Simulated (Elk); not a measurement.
# LuN in Elk: tuning threads

LuN:

```
Lu N
1.0
     0.00000    2.38300    2.38300
     2.38300    0.00000    2.38300
     2.38300    2.38300    0.00000
Lu N
1 1
Direct
  0.00000 0.00000 0.00000
  0.50000 0.50000 0.50000
```

```yaml
Program: Elk 11.2.3 (patched build)
Task: tuning run
Functional: PBE
Potentials_or_basis: APW+lo
rgkmax: 8
k_mesh: 10 × 10 × 10
Occupations: fermi-dirac, width 0.05 eV
Spin: no spin polarisation
```

These are the settings of the first run; the series varies threads, with any setting tied to it.

Hardware: Arm Neoverse N1.

```csv
threads,energy less the last converged row (meV/atom),SCF cycles,wall time (s),peak memory (GiB)
56,0.00,20,7.7,0.85
32,0.00,20,7.7,0.38
16,0.00,20,8.3,0.23
8,0.00,20,11,0.15
4,0.00,20,18,0.11
2,0.00,20,31,0.08
1,0.00,20,57,0.08
```

Fastest here: 32 (7.7 s), level within noise with 56, 16; slowest of those that converged: 1 (57 s). These are single runs, one after another on one machine, so differences under about a fifth mean little.

 The run has no spin-orbit coupling, so splittings on Lu are missing.
